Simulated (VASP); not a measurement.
Set up this calculation in VASP 6.6.1, as the native input.

| Property | Result |
| --- | --- |
| Task | single point |
| Functional | PBE |
| Potentials or basis | VASP PAW PBE potentials, release 64 (Hg_sv_GW, Se_GW) |
| Cutoff | 450 eV |
| k mesh | 5 × 5 × 5 |
| Occupations | gaussian, width 0.02 eV |
| Spin | no spin polarisation |
| Further INCAR settings | ALGO = Normal; EDIFF = 1e-06; NBANDS = 20 |

The structure of HgSe lies in POSCAR:

```
HgSe
1.0
    0.0000000000      2.9046120000      2.9046120000
    2.9046120000      0.0000000000      2.9046120000
    2.9046120000      2.9046120000      0.0000000000
Hg Se
1 1
Direct
    0.0000000000      0.0000000000      0.0000000000
    0.5000000000      0.5000000000      0.5000000000
```

Measurements of this composition are mostly on another form, of space group No. 216.

These files were run (other wordings do the same):

INCAR

```
SYSTEM = HgSe
PREC = Accurate
ENCUT = 450
EDIFF = 1E-6
ISMEAR = 0
SIGMA = 0.02
LREAL = .False.
LASPH = .True.
NELM = 100
ALGO = Normal
ISIF = 2
LWAVE = .False.
LCHARG = .True.
GGA = PE
LELF = .True.
LVHAR = .True.
NBANDS = 20
```

KPOINTS

```
regular mesh
0
Gamma
  5 5 5
  0 0 0
```

Potentials or basis: VASP PAW PBE potentials, release 64 (Hg_sv_GW, Se_GW).

Launch:

```console
$ cat potpaw_PBE.64/Hg_sv_GW/POTCAR potpaw_PBE.64/Se_GW/POTCAR > POTCAR
$ mpirun -np 1 vasp_std > vasp.out
```

Results of the run:

| Item | Value |
| --- | --- |
| Pressure | -1.8 GPa |
| Band gap on the k mesh | none (metal or under the smearing width) |

Caveat: the k mesh is coarse (spacing up to 0.37 Å⁻¹), so the values aren't converged.

Run time: 20 s on 1 thread of AMD EPYC 7R43 64-Core Processor (Zen 3), on a shared host, peak memory 0.13 GiB.
